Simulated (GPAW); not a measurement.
As:

```
As
1.0
     1.88080    1.08588    3.51406
    -1.88080    1.08588    3.51406
     0.00000   -2.17176    3.51406
As
2
Direct
  0.22600 0.22600 0.22600
  0.77400 0.77400 0.77400
```

```yaml
Program: GPAW 26.7.0
Task: relaxation of cell and atoms
Functional: MS2
Potentials_or_basis: GPAW PAW data sets (gpaw-data 1.2.1)
Cutoff: 600 eV
Basis: pw
k_mesh: 6 × 6 × 6
Occupations: fermi-dirac, width 0.05 eV
Spin: no spin polarisation
```

At the start: pressure -0.1 GPa; volume 21.53 Å³/atom.

**Question.** How do energy, volume and symmetry change on relaxing?

**Answer.** Over 10 steps the energy falls by 3.8 meV/atom and the volume is 21.03 Å³/atom (-2.3 %); space group R-3m (No. 166, to 0.05 Å).

The path:
```tsv
step	energy change (eV)	largest force (eV/Å)	pressure (GPa)	volume (Å³)
1	0.0000	0.1682	-0.10	43.06
2	-0.0009	0.1273	-0.22	43.05
3	-0.0033	0.0414	-0.63	42.90
4	-0.0041	0.0734	-0.61	42.76
5	-0.0061	0.1098	-0.26	42.23
6	-0.0068	0.0766	0.06	41.99
7	-0.0073	0.0206	0.27	41.92
8	-0.0074	0.0062	0.27	41.95
9	-0.0075	0.0184	0.18	42.01
10	-0.0076	0.0117	0.05	42.05
```

Final structure:
```
As
1.0
     1.88726    1.08961    3.40811
    -1.88726    1.08961    3.40811
     0.00000   -2.17922    3.40811
As
2
Direct
  0.22817 0.22817 0.22817
  0.77183 0.77183 0.77183
```

Caveat: the real-space grid changes only in steps as the cell moves; the PAW data sets were made with another functional, which shifts forces and pressure a little.

The MS2 cell relaxation behind this (2 atoms in its input) took 10 min of wall time on one thread of Intel Xeon at 2.7 GHz. The host was shared, so the time is rough.
